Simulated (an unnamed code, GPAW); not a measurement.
**Pt3Ag: energy against volume and a worked fit**

```cif
data_structure
_symmetry_space_group_name_H-M 'Pm-3m'
_symmetry_Int_Tables_number 221
_cell_length_a 3.9000
_cell_length_b 3.9000
_cell_length_c 3.9000
_cell_angle_alpha 90.000
_cell_angle_beta 90.000
_cell_angle_gamma 90.000
_cell_volume 59.32
loop_
_atom_site_label
_atom_site_type_symbol
_atom_site_symmetry_multiplicity
_atom_site_Wyckoff_symbol
_atom_site_fract_x
_atom_site_fract_y
_atom_site_fract_z
_atom_site_occupancy
Pt1 Pt 3 c 0.50000 0.50000 0.00000 1
Ag1 Ag 1 a 0.00000 0.00000 0.00000 1
```

The cell was scaled at fixed shape and fractions and run with the unnamed code, all-electron LAPW, scalar-relativistic; PBEsol, k mesh 7 × 7 × 7 on the cell of 4 atoms, fermi-dirac occupations of 0.05 eV, no spin polarisation, no spin-orbit coupling. Energies are those that the program minimises, any entropy of the smearing included. For a metal such a mesh isn't converged to the digits shown.

```csv
V (Å³/atom),energy over the lowest row (meV/atom)
13.9400,107.55
14.2366,62.12
14.5332,?
14.8297,10.00
15.1263,0.37
15.4229,0.00
15.7195,7.81
```

**Question.** Fit the third-order Birch-Murnaghan form, give V0, B0 and B′, and predict the energy left open.

**Answer.** With y = (V0/V)^(2/3), E = E0 + (9 V0 B0/16) [(y - 1)³ B′ + (y - 1)² (6 - 4y)]. Least squares through the rows shown give V0 = 15.2857 Å³/atom, E0 = -0.91 meV, B0 = 241.0 GPa (1 eV/Å³ = 160.218 GPa) and B′ = 5.40, with a largest miss of 0.01 meV. At V = 14.5332 the form with these constants gives 30.12 meV; the run gave 30.12 meV an atom. Other set-ups at this level, from all their volumes (Å³/atom, GPa): GPAW, PAW data sets generated for this functional: V0 15.280, B0 238.1.

Wall time of the runs with 4 atoms in the input: PBEsol equation of state in the unnamed code, 3.3 min on 2 threads of Arm Neoverse V1. The hosts were shared, and the unnamed code was a development build.
